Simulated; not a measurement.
**Bands of KYbS$_{2}$**

```
K Yb S
1.0
     1.98075    1.14359    7.27000
    -1.98075    1.14359    7.27000
     0.00000   -2.28717    7.27000
K Yb S
1 1 2
Direct
  0.00000 0.00000 0.00000
  0.50000 0.50000 0.50000
  0.23346 0.23346 0.23346
  0.76654 0.76654 0.76654
```

Atom numbers follow the list: K1, Yb2, S3, S4.

The conventional cell has a = 3.962 Å, b = 3.962 Å, c = 21.810 Å, α = 90.00°, β = 90.00°, γ = 120.00°. Around K (atom 1) lie 6 S at 3.16 Å. Yb (atom 2) has 6 S at 2.71 Å as nearest neighbours. S (atom 3) has 3 Yb at 2.71 Å as nearest neighbours.

The cell is a measured one (Crystallography Open Database entry 2020016); the temperature and pressure of the measurement aren't taken into account, and nothing was relaxed.

Where the f shell is localised, expect the real compound to differ from this run without U.

No spin–orbit coupling, which matters for the heavy atoms here.

These are results of DFT, PBE, all-electron LAPW, scalar-relativistic, not measurements.

The runs use a Γ-centred 12×12×12 k mesh, Fermi–Dirac smearing of 0.08 eV, basis error target 0.5 meV/atom, no spin polarisation.

Points in fractions of the reciprocal vectors of this cell: Γ (0, 0, 0), T (0.5, 0.5, 0.5), H2 (0.817, 0.183, 0.5), H0 (0.5, -0.183, 0.183), L (0.5, 0, 0), S0 (0.342, -0.342, 0), S2 (0.658, 0, 0.342), F (0.5, 0, 0.5). The path joins them by straight lines in the order Γ–T–H2–H0–L–Γ–S0–S2–F; legs that retrace an earlier one aren't tabulated. Energies are in eV from the Fermi level.

Problem. List the levels at F between -5 and 5 eV.

Solution. -3.43, -2.17, -1.56, -1.46, -1.20, -1.15, -0.49, -0.48, -0.47, -0.42, -0.36, -0.16, -0.12, 2.69.

Problem. List the levels at L between -5 and 5 eV.

Solution. -3.21, -2.32, -1.47, -1.46, -1.38, -1.21, -0.49, -0.48, -0.47, -0.42, -0.36, -0.26, -0.15, 3.27, 4.88.

Problem. List the levels at S2 between -5 and 5 eV.

Solution. -2.72, -2.38, -2.20, -1.42, -1.41, -1.39, -0.48 (×2), -0.44, -0.44, -0.36, -0.35 (×2), 4.34.

Problem. What is the band gap?

Solution. none: with an odd electron count and no spin polarisation the bands can't all be full, a metal in this set-up (spin order or a larger cell could open a gap).

Time and hardware: the run behind this (4 atoms in its input) took 3.6 min on one thread (processor not recorded). The program was a development build.
